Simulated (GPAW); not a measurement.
The system is CSO.

```
S O C
1.0
     2.60072   -3.62786    0.00000
     2.60072    3.62786    0.00000
    -0.93099    0.00000    4.14162
S O C
1 1 1
Direct
  0.31168 0.31168 0.99850
  0.78374 0.78374 0.43643
  0.58039 0.58039 0.24835
```

The cell comes from a database or a generator and needn't be the stable form of this composition.

```yaml
Program: GPAW 26.7.0
Task: single point
Functional: PBE
Potentials_or_basis: GPAW PAW data sets (gpaw-data 1.2.1)
Cutoff: 800 eV
Basis: pw
k_mesh: 7 × 7 × 7
Occupations: fermi-dirac, width 0.05 eV
Spin: no spin polarisation
```

On this cell: pressure 0.2 GPa; largest force 0.842 eV/Å; band gap on the k mesh 4.92 eV, indirect (least direct gap 5.00 eV).

The same run follows on a disturbed copy (atoms moved at random, drawn with an rms of 0.05 Å):

```
S O C
1.0
     2.60072   -3.62786    0.00000
     2.60072    3.62786    0.00000
    -0.93099    0.00000    4.14162
S O C
1 1 1
Direct
  0.31278 0.30997 0.98985
  0.78950 0.78053 0.42824
  0.58796 0.58419 0.26427
```

Q: What changes?

A: The energy moves by +87.9 meV/atom; pressure 2.5 GPa; largest force 8.291 eV/Å; band gap on the k mesh 4.57 eV, indirect (least direct gap 4.64 eV).

Forces in eV/Å, atoms in the order of the input:
```
S    1.370  0.027  1.664
O    4.647 -0.056  4.040
C   -6.017  0.029 -5.704
```

Stress tensor (GPa, compression positive):
```
 5.63 -0.17  3.36
-0.17 -0.06 -0.14
 3.36 -0.14  2.06
```

Caveats: an odd mesh through Γ misses points on the zone boundary, where band edges often lie.

Cost: of two timed runs behind this (PBE single point; inputs of 3 atoms), the shorter took 45 s of wall time and the longer 71 s, on one thread of AMD EPYC 9R45 (Zen 5). The hosts were shared with other jobs.
